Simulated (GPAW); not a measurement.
Runs of GPAW 26.7.0 on Os. Symmetry: P6_3/mmc, No. 194, hexagonal system. Conventional cell: a = 2.734 Å, b = 2.734 Å, c = 4.320 Å, α = 90.00°, β = 90.00°, γ = 120.00°. Os (site symmetry -6m2) is surrounded by 12 Os at 2.68 to 2.73 Å. 

```tsv
task	level	potentials or basis	cell	k mesh	maxiter	optimizer	fmax	max steps	eigensolver	other keys	mesh quality	gap on the mesh (eV)	pressure (GPa)	relaxed volume (Å³/atom)
relaxation of cell and atoms	PBE	GPAW PAW data sets (gpaw-data 1.2.1), pw	relaxed	8 × 8 × 5	150	FIRE	0.02 eV/Å	40	-	-	not flagged	none	0.1	(b)
relaxation of cell and atoms	OLYP	PAW data sets generated in the run's folder for this functional, pw	relaxed	8 × 8 × 5	150	LBFGS	0.05 eV/Å	100	davidson	-	not flagged	none	0.0	13.90
relaxation of cell and atoms	PBE+D3(BJ)	GPAW PAW data sets (gpaw-data 1.2.1), pw	relaxed	8 × 8 × 5	150	BFGS	0.02 eV/Å	60	-	-	not flagged	none	0.0	(a)
single point	PBE	GPAW PAW data sets (gpaw-data 1.2.1), pw	as given	6 × 6 × 3	60	-	-	-	-	several, not listed	coarse	none	7.2	-
single point	PBE	GPAW PAW data sets (gpaw-data 1.2.1), pw	as given	8 × 8 × 5	75	-	-	-	-	several, not listed	not flagged	none	5.8	-
```

Alike in all rows: no spin polarisation; cutoff (eV) 600; smearing fermi-dirac 0.05 eV.

Fill in the values left out.

(a) 13.92; (b) 14.18.

Caveats: some runs use coarse meshes; the real-space grid changes only in steps as the cell moves (some runs); pairwise dispersion overbinds metals, which lowers pressure and volume (some runs).

A k mesh can miss the band edges, and the runs leave out spin-orbit coupling on Os.

A gap of «none» marks a metal or a gap under the smearing width.

Wall time of the runs with 2 atoms in the input: PBE single point (2 runs), 6.2 to 11 s each; PBE+D3(BJ) cell relaxation, 23 s; OLYP cell relaxation, 30 s; PBE cell relaxation, 55 s. They ran on one thread of AMD EPYC 9R14 (Zen 4). Each time covers all that its run computed. The hosts were shared with other jobs.
